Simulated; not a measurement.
# Orbital-resolved density of states of RbAu

```
CELL_PARAMETERS angstrom
4.09800 0.00000 0.00000
0.00000 4.09800 0.00000
0.00000 0.00000 4.09800
ATOMIC_POSITIONS crystal
Rb 0.50000 0.50000 0.50000
Au 0.00000 0.00000 0.00000
```

Atoms are numbered in the order listed.

Structure: COD 1517938, as refined from experiment and not relaxed.

No spin–orbit coupling, which matters for the heavy atoms here.

Method: DFT, PBE, all-electron LAPW, scalar-relativistic.

Settings: a Γ-centred 9×9×9 k mesh, Fermi–Dirac smearing of 0.05 eV, basis error target 0.25 meV/atom, no spin polarisation.

States per eV for one atom of each kind, in 0.4 eV bins named by their centres, from the valence-band top, projected on a minimal set of Löwdin-orthogonalised atomic shells; orbitals are real harmonics on the Cartesian axes, equal curves share a column, and empty bins are left out, as is all above 5.8 eV, near the top of the computed bands.

Au2 5d:

```
# E all dz2=dx2-y2 dxz=dyz=dxy
-11.5 0.02 0.00 0.01
-11.1 0.03 0.00 0.01
-3.5 0.02 0.01 0.00
-3.1 4.75 1.70 0.45
-2.7 17.66 2.23 4.40
-2.3 1.76 0.76 0.08
-1.9 0.32 0.14 0.01
-1.5 0.26 0.12 0.00
-1.1 0.02 0.01 0.00
1.3 0.01 0.00 0.00
1.7 0.01 0.00 0.00
2.1 0.02 0.00 0.00
2.5 0.01 0.00 0.00
2.9 0.01 0.00 0.00
3.3 0.01 0.00 0.00
3.7 0.01 0.00 0.00
4.1 0.01 0.00 0.00
4.9 0.01 0.00 0.00
5.3 0.01 0.00 0.00
```

Rb1 4p:

```
# E all pz=px=py
-11.5 5.77 1.92
-11.1 9.02 3.01
-3.5 0.01 0.00
-3.1 0.03 0.01
-2.7 0.07 0.02
-2.3 0.02 0.01
-1.9 0.03 0.01
-1.5 0.02 0.01
1.7 0.01 0.00
2.1 0.01 0.00
```

Rb1 5s:

```
# E all
-11.5 0.03
-11.1 0.03
-3.9 0.03
-3.5 0.12
-3.1 0.24
-2.7 0.12
-2.3 0.13
-1.9 0.13
-1.5 0.05
0.5 0.09
0.9 0.23
1.3 0.37
1.7 0.59
2.1 0.80
2.5 0.23
2.9 0.12
3.3 0.05
3.7 0.05
4.1 0.07
4.5 0.10
4.9 0.22
5.3 0.08
```

Au2 6s:

```
# E all
-11.5 0.08
-11.1 0.01
-3.9 0.02
-3.5 0.11
-3.1 0.60
-2.7 0.34
-2.3 0.37
-1.9 0.91
-1.5 1.24
-1.1 0.32
-0.7 0.09
-0.3 0.02
0.5 0.01
0.9 0.02
1.3 0.04
1.7 0.07
2.1 0.11
2.5 0.08
2.9 0.08
3.3 0.04
3.7 0.03
4.1 0.03
4.5 0.03
4.9 0.05
5.3 0.02
```

Run time: the run behind this (2 atoms in its input) took 19 s (wall time) on one thread (processor not recorded). The program was a development build.
